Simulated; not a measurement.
## Two states of NiPbF$_{6}$

```yaml
crystal:
  lattice:
    - [2.60997, 1.50687, 4.67557]
    - [-2.60997, 1.50687, 4.67557]
    - [0.00000, -3.01373, 4.67557]
  atoms:
    - { symbol: Pb, position: [0.50000, 0.50000, 0.50000] }
    - { symbol: Ni, position: [0.00000, 0.00000, 0.00000] }
    - { symbol: F, position: [0.23900, 0.61900, 0.90200] }
    - { symbol: F, position: [0.90200, 0.23900, 0.61900] }
    - { symbol: F, position: [0.61900, 0.90200, 0.23900] }
    - { symbol: F, position: [0.76100, 0.38100, 0.09800] }
    - { symbol: F, position: [0.09800, 0.76100, 0.38100] }
    - { symbol: F, position: [0.38100, 0.09800, 0.76100] }
```

The numbers come from plane-wave PAW DFT: r2SCAN, with U_eff = 2.8 eV on Ni d (all-electron-ortho-atomic projectors), 500 eV, 4×4×4 Γ-centred k points, gaussian occupations (width 0.1499 eV). Nothing was relaxed. The cell carries a charge of -2 e on a uniform background.

State A: no moments (no spin polarisation). State B: Ni2 up (collinear spin).

Task: Which state is lower, and how do they differ?

Result: State B is lower by 295.9 meV an atom at zero smearing; in free energy at this smearing B lies -291.4 meV an atom from A.

```
state  free energy (meV/atom)  largest moment in a small sphere (μB)  net moment (μB/cell)  gap on mesh (eV)  pressure (GPa)  largest force (eV/Å)
    A                   291.4                                   0.00                  0.00             metal             n/a                  2.23
    B                     0.0                                   1.68                  2.00              1.84             n/a                  3.31
```

Origin: a database entry at a rescaled volume. Caveats: no spin-orbit coupling, which can shift this gap by tenths of an eV; atoms or cell far from equilibrium; charged cell with a uniform background; gaps of Fe, Co and Ni magnets come out low on these datasets; the Fermi level lies in a narrow band between gaps, which spin or distortion may split; the k mesh is coarse if the cell is a metal.

Time and hardware: of two timed runs behind this (inputs of 8 atoms), the shorter needed 77 s of wall time and the longer 1.8 min, on one thread (processor not recorded). The program was a development build.
